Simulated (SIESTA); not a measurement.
Input of a SIESTA 5.4.2 run:

File AlAs.fdf:

```
SystemName                      AlAs
SystemLabel                     AlAs
NumberOfSpecies                 2
NumberOfAtoms                   2
%block ChemicalSpeciesLabel
  1  33 As
  2  13 Al
%endblock ChemicalSpeciesLabel

LatticeConstant                 1.0 Ang
%block LatticeVectors
     0.0000000000     2.8304000000     2.8304000000
     2.8304000000     0.0000000000     2.8304000000
     2.8304000000     2.8304000000     0.0000000000
%endblock LatticeVectors
AtomicCoordinatesFormat         Fractional
%block AtomicCoordinatesAndAtomicSpecies
     0.7500000000     0.7500000000     0.7500000000  1  As
     0.0000000000     0.0000000000     0.0000000000  2  Al
%endblock AtomicCoordinatesAndAtomicSpecies

%block kgrid.MonkhorstPack
    8   0   0  0.0
    0   8   0  0.0
    0   0   8  0.0
%endblock kgrid.MonkhorstPack
XC.Functional                   GGA
XC.Authors                      PBE
PAO.BasisSize                   TZTP
PAO.EnergyShift                 0.002 Ry
Mesh.Cutoff                     500 Ry
OccupationFunction              FD
ElectronicTemperature           0.05 eV
MaxSCFIterations                120
SCF.MustConverge                false
SCF.Mixer.Method                Pulay
SCF.Mixer.Weight                0.25
SCF.Mixer.History               8
SCF.DM.Tolerance                5.0e-05
SCF.H.Tolerance                 1.0e-03 eV
WriteForces                     true
Charge.Mulliken                 end
Charge.Hirshfeld                end
Charge.Voronoi                  end
SaveRho                         true
SaveElectrostaticPotential      true
MD.TypeOfRun                    CG
MD.Steps                        40
MD.MaxForceTol                  0.01 eV/Ang
MD.MaxDispl                     0.1 Ang
WriteCoorStep                   true
AtomCoorFormatOut               Fractional
MD.VariableCell                 true
MD.MaxStressTol                 0.1 GPa
%block PAO.PolarizationScheme
  As non-perturbative
  Al non-perturbative
%endblock PAO.PolarizationScheme
%block PAO.Basis
  Al 3
  n=3 0 3
    7.312 0.000 0.000
  n=3 1 3
    9.500 0.000 0.000
  n=3 2 3
    9.500 0.000 0.000
%endblock PAO.Basis
```

Potentials or basis: PseudoDojo 0.4 standard (PBE files), TZTP (energy shift 0.002 Ry; radii capped at 9.5 bohr).

The run is started by

```console
$ siesta AlAs.fdf > AlAs.out 2>&1
```

(1) Predict the space group after relaxing (to 0.05 Å).

(2) Predict the relaxed cell.

(3) What does it give for the band gap on the k mesh?

(4) Estimate the Voronoi charges.

Results:

(1) F-43m (No. 216).

(2) a = 4.069 Å, b = 4.069 Å, c = 4.069 Å, α = 59.99°, β = 59.99°, γ = 59.99°.

(3) 1.66 eV, indirect (least direct gap 1.78 eV).

(4) As -0.21; Al +0.21 e.

Caveat: semicore shells carry a single zeta, which can move pressures by several GPa and volumes by a few percent; the basis of atomic orbitals isn't converged, which shifts pressures, moduli and gaps.

Cost: the PBE cell relaxation behind this (2 atoms in its input) took 6.3 min of wall time on one thread of Intel Xeon 6975P-C (Granite Rapids). The host was shared with other jobs, which can slow a run.
